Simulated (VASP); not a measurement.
Here is a VASP 6.6.1 calculation.

The input INCAR:

```
  PREC = Accurate
  ENCUT = 500
  EDIFF = 1E-6
  ISMEAR = -1
  SIGMA = 0.05
  LREAL = False
  LASPH = True
  NELM = 200
  ALGO = Normal
  ISIF = 2
  LWAVE = False
  LCHARG = False
  ISPIN = 2
  MAGMOM = 0.5 0
  LORBIT = 11
  GGA = PS
  IVDW = 12
  NBANDS = 15
  GGA_COMPAT = False
```

Contents of KPOINTS:

```
regular mesh
0
Gamma
  8 8 8
```

The input POSCAR:

```
AlP
1.0
    0.0000000000      2.7130291435      2.7130291435
    2.7130291435      0.0000000000      2.7130291435
    2.7130291435      2.7130291435      0.0000000000
P Al
1 1
Direct
    0.7500000000      0.7500000000      0.7500000000
    0.0000000000      0.0000000000      0.0000000000
```

Potentials or basis: VASP PAW PBE potentials, release 64 (P, Al).

Launch:

```console
$ cat potpaw_PBE.64/P/POTCAR potpaw_PBE.64/Al/POTCAR > POTCAR
$ mpirun -np 1 vasp_std > vasp.out
```

(1) Estimate the pressure.

(2) What does it give for the net moment?

Results:

(1) 0.1 GPa.

(2) 0.00 μB per cell.

Caveat: the PAW data sets were made with another functional, which shifts forces and pressure a little.

**Experimental background.**

A printed reference work, data compilation reports, for a bulk crystal of AlP at 4.2 K: band gap 2.505 eV (indirect).

Against the measured gap of AlP, 2.505 eV (indirect; 4.2 K; a printed reference work, data compilation), the calculated 1.40 eV is off by -1.10 eV. The value is that of PBEsol+D3(BJ) on a finite k mesh, which can miss the band edges, without temperature or zero-point motion. Semilocal functionals fall short of measured gaps as a rule.

The PBEsol+D3(BJ) single point behind this (2 atoms in its input) took 27 s (wall time) on one MPI rank of Intel Xeon Platinum 8488C (Sapphire Rapids). The host was shared with other jobs.
